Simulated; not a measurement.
**HgPd: pressure against volume**

The task here is to estimate one member of a computed series from the others.

Computed with an electronic-structure code (DFT PBE, scalar-relativistic, unless a step's input says otherwise).

### The system as given

It takes space group P4/mmm (No. 123, tetragonal). The conventional cell has a = 3.030 Å, b = 3.030 Å, c = 3.692 Å, α = 90.00°, β = 90.00°, γ = 90.00°. Around Hg (site symmetry 4/mmm) lie 8 Pd at 2.83 Å and 4 Hg at 3.03 Å. Around Pd (site symmetry 4/mmm) lie 8 Hg at 2.83 Å and 4 Pd at 3.03 Å.

As a file:

```
Hg Pd
1.0
     3.02995    0.00000    0.00000
     0.00000    3.02995    0.00000
     0.00000    0.00000    3.69200
Hg Pd
1 1
Direct
  0.00000 0.00000 0.00000
  0.50000 0.50000 0.50000
```

The geometry is a database entry used as it stands. It may stem from high pressure or temperature, or be incomplete, so it serves as a test cell.

Atoms are numbered in the order of the input: Hg1, Pd2.

Set-up of the first run:

input.yaml reads:

```yaml
crystal:
  lattice:
    - [2.9686256008, 0.0, 0.0]
    - [0.0, 2.9686256008, 0.0]
    - [0.0, 0.0, 3.6172730465]
  atoms:
    - { symbol: Hg, position: [0.0, 0.0, 0.0] }
    - { symbol: Pd, position: [0.5, 0.5, 0.5] }
kpoints:
  mp_grid: { grid: [12, 12, 10] }
scf:
  occupations: { method: fermi_dirac, width: 0.05 }
hamiltonian:
  xc: pbe
  pseudopotentials: { kind: all_electron, lapw: { basis_error: 0.0005 } }
output:
  forces: true
  stress: true
  eigenvalues: true
```

Among the steps run: Volume × 0.9405, LAPW; Volume × 0.9405, PAW; Volume × 0.9405, crystal datasets; Volume × 0.97, LAPW; Volume × 0.97, PAW; Volume × 1.03, LAPW; Volume × 1.03, PAW; Volume × 1.06, LAPW; Volume × 1.06, PAW; Volume × 1.06, crystal datasets.

One table of the session follows, with a row left open; its other results are not shown here.

It belongs to the step «The equation of state». 

```
          method  volume (Å³/atom)  pressure (GPa)
            LAPW            15.939           19.88
            LAPW            16.439           13.52
            LAPW            16.947            8.16
            LAPW            17.456               ?
            LAPW            17.964            0.11
             PAW            15.939           19.94
             PAW            16.439           13.58
             PAW            16.947            8.22
             PAW            17.456            3.80
             PAW            17.964            0.16
crystal datasets            15.939           19.88
crystal datasets            16.947            8.16
crystal datasets            17.964            0.11
```

Estimate the missing values for LAPW, 17.456.

As computed: pressure (GPa): 3.74. In the column «pressure (GPa)» it lies between PAW, 17.964 (0.16) and PAW, 17.456 (3.80).

Caveats from the session: Warnings in the runs' records: gradients without spin orbit, crystal datasets made.

Time and hardware: 13 timed runs behind this (inputs of 2 atoms) took 6.3 to 90 s of wall time each (median 20 s), on one thread (processor not recorded). The program was a development build.
